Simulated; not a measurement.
A series in volume per atom on GdMg

Results calculated with an electronic-structure code, not measured. Periodic Kohn-Sham DFT of a crystal at fixed atoms; pressure and stress are positive in compression; the energy is the free energy less that of spherical unpolarised free atoms; site moments are those in the method's own spheres, positive along +z.

Cell of the first row (space group Pm-3m, No. 221):
```
CELL_PARAMETERS angstrom
3.74660 0.00000 0.00000
0.00000 3.74660 0.00000
0.00000 0.00000 3.74660
ATOMIC_POSITIONS crystal
Gd 0.00000 0.00000 0.00000
Mg 0.50000 0.50000 0.50000
```

Settings of every row: method frozen-core PAW; functional PBE; relativity scalar; k mesh 11x11x11; filling fermi-dirac; smearing width 0.05 eV; wave cutoff 420 eV; paw set soft_2.

Atom:
| element | start moment (bohr magneton) |
| --- | --- |
| Gd | 7 |
| Mg | 0 |

Limits: no spin-orbit coupling on heavy atoms; open f shell, the state may not be the lowest; with one magnetic atom in the cell only parallel moments are possible.

| row | volume per atom (Å³) | pressure (GPa) | cell moment (bohr magneton) |
| --- | --- | --- | --- |
| 1 | 26.296 | 2.994 | 7.583 |
| 2 | 27.4 | 1.161 | 7.583 |
| 3 | 27.959 | 0.355 | 7.581 |
| 4 | 28.518 | ? | ? |
| 5 | 29.637 | -1.656 | 7.567 |

Question: what pressure should row 4 give?

Worked fit of pressure. Take u = (V_r/V)^(2/3) − 1 with V_r = 27.679 Å³ an atom, which is twice the finite (Eulerian) strain; such expansions in the strain, on which the Birch-Murnaghan equation of state is built, carry the rest volume and the bulk modulus. The shown rows have u = 0.03476, 0.00678, -0.00669, -0.04454. Least squares give pressure = 0.7493 + 59.939 × u + 133.32 × u² GPa; a straight line predicts inner rows, each left out in turn, worse (root mean square 0.14 against 0.0016 GPa). The rows lie off it by 0.000, -0.001, 0.001, 0.000. The withheld row has u = -0.01971, so the fit gives 0.7493 + 59.939 × (-0.01971) + 133.32 × (-0.01971)² = -0.380 GPa.

The calculation gave -0.379 GPa. The fit lies 0.001 GPa (0.022 % of the column's range) below it, one unit of the last digit.

The other values of row 4: cell moment 7.577 bohr magneton.

Run times: 5 timed runs behind this (inputs of 2 atoms) took 17 to 26 s of wall time each (median 17 s), on one thread (processor not recorded). Launch command: `dft run input.yaml --threads 1 --pin off --max-ram 3072MiB --backend cpu --events-out ev --progress --plain --runs-dir out`. The program was a development build.
